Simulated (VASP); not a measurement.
The system is AgI.

```
I Ag
1.0
     0.00000    3.08450    3.08450
     3.08450    0.00000    3.08450
     3.08450    3.08450    0.00000
I Ag
1 1
Cartesian
  3.0845 3.0845 3.0845
  0.0000 0.0000 0.0000
```

Measurements of this composition are mostly on another form, of space group No. 229.

| Quantity | Value |
| --- | --- |
| Program | VASP 6.6.1 |
| Task | single point |
| Functional | PBE |
| Potentials or basis | VASP PAW PBE potentials, release 64 (I, Ag) |
| Cutoff | 520 eV |
| k mesh | 8 × 8 × 8 |
| Occupations | fermi-dirac, width 0.05 eV |
| Spin | no spin polarisation |

On this cell: pressure -0.2 GPa; largest force zero by symmetry; band gap on the k mesh 0.74 eV, indirect (least direct gap 2.26 eV).

The same run follows on a disturbed copy (atoms moved at random, drawn with an rms of 0.05 Å):

```
I Ag
1.0
     0.00000    3.08450    3.08450
     3.08450    0.00000    3.08450
     3.08450    3.08450    0.00000
I Ag
1 1
Cartesian
  3.1020 3.0677 3.0587
  -0.0295 0.0313 0.0370
```

What changes?

The energy moves by +1.0 meV/atom; pressure -0.1 GPa; largest force 0.043 eV/Å; band gap on the k mesh 0.74 eV, indirect (least direct gap 2.24 eV).

Forces in eV/Å, atoms in the order of the input:
```
I   -0.021  0.022  0.030
Ag   0.021 -0.022 -0.030
```

Caveats: spin-orbit coupling is left out, which moves the levels of the heavy elements.

A k mesh can miss the band edges.

Cost: of two timed runs behind this (PBE single point; inputs of 2 atoms), the shorter took 21 s of wall time and the longer 3.3 min, on one MPI rank of Intel Xeon Platinum 8375C (Ice Lake). Launch command: `mpirun -np 1 vasp_std > vasp.out`. The hosts were shared with other jobs, which can slow a run.
